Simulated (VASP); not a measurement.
**A VASP 6.6.1 single-point calculation on Mg$_{2}$Ge**

INCAR

```
NBANDS = 16
GGA = PE
PREC = Accurate
ISIF = 2
LWAVE = .FALSE.
EDIFF = 1E-7
ISYM = 0
LREAL = Auto
ENCUT = 520
LASPH = .TRUE.
LCHARG = .FALSE.
ALGO = Normal
IBRION = -1
NSW = 0
ISMEAR = -1
NELM = 120
SIGMA = 0.02
```

KPOINTS

```
KPOINTS created by Atomic Simulation Environment
0
Gamma
4 4 4
0 0 0
```

POSCAR

```
Mg Ge
 1.0000000000000000
     0.0000000000000000    3.1191252123000002    3.1191252123000002
     3.1191252123000002    0.0000000000000000    3.1191252123000002
     3.1191252123000002    3.1191252123000002    0.0000000000000000
 Mg  Ge
   2   1
Cartesian
  4.6786878184500003  4.6786878184500003  4.6786878184500003
  1.5595626061500001  1.5595626061500001  1.5595626061500001
  0.0000000000000000  0.0000000000000000  0.0000000000000000
```

The recommended PBE PAW datasets give the neutral cell 18 valence electrons.

Command

```
mpirun -np 1 vasp_std
```

Q: Predict the outcome of this run.

A: It converged. Results: gap between bands v and c on the k mesh 0.05 eV; least direct gap on the k mesh 1.43 eV; pressure 4.8 GPa. Band v is the last that the valence electrons fill when counted band by band, and c is the next.

OSZICAR

```
N       E                     dE             d eps       ncg     rms          rms(c)
DAV:   1     0.876714091036E+02    0.87671E+02   -0.87570E+03  1232   0.192E+03
DAV:   2     0.287202418892E+01   -0.84799E+02   -0.81065E+02  1224   0.427E+02
DAV:   3    -0.833466602594E+01   -0.11207E+02   -0.11176E+02  1440   0.901E+01
DAV:   4    -0.863431474366E+01   -0.29965E+00   -0.29960E+00  1408   0.149E+01
DAV:   5    -0.864065643574E+01   -0.63417E-02   -0.63414E-02  1448   0.242E+00    0.350E+00
DAV:   6    -0.820469962514E+01    0.43596E+00   -0.44863E-01  1384   0.374E+00    0.187E+00
DAV:   7    -0.810917445595E+01    0.95525E-01   -0.28234E-01  1432   0.327E+00    0.546E-01
DAV:   8    -0.811082573428E+01   -0.16513E-02   -0.29990E-02  1456   0.223E+00    0.211E-01
DAV:   9    -0.810955737040E+01    0.12684E-02   -0.46883E-03  1440   0.613E-01    0.720E-02
DAV:  10    -0.810954037466E+01    0.16996E-04   -0.67147E-04  1400   0.328E-01    0.306E-02
DAV:  11    -0.810957278316E+01   -0.32408E-04   -0.41426E-05  1288   0.733E-02    0.234E-02
DAV:  12    -0.810955617645E+01    0.16607E-04   -0.62843E-05  1304   0.370E-02    0.286E-03
DAV:  13    -0.810955681800E+01   -0.64155E-06   -0.43786E-06  1464   0.100E-02    0.298E-03
DAV:  14    -0.810955646806E+01    0.34994E-06   -0.18815E-07  1240   0.500E-03    0.704E-04
DAV:  15    -0.810955636729E+01    0.10076E-06   -0.59195E-08   720   0.127E-03    0.782E-05
DAV:  16    -0.810955636427E+01    0.30277E-08   -0.70101E-09   744   0.701E-04
   1 F= -.81095564E+01 E0= -.81085588E+01  d E =-.199505E-02
```

These settings aren't sound, so the numbers aren't properties of the crystal.

On sound settings PBE gives a gap of 0.08 eV on its mesh and a pressure of 5.0 GPa for the intended cell.

Timing: the VASP run behind this (3 atoms in its input) needed 92 s (wall time) on one MPI rank of Intel Xeon Platinum 8488C. The host was shared with other jobs, which can slow a run.
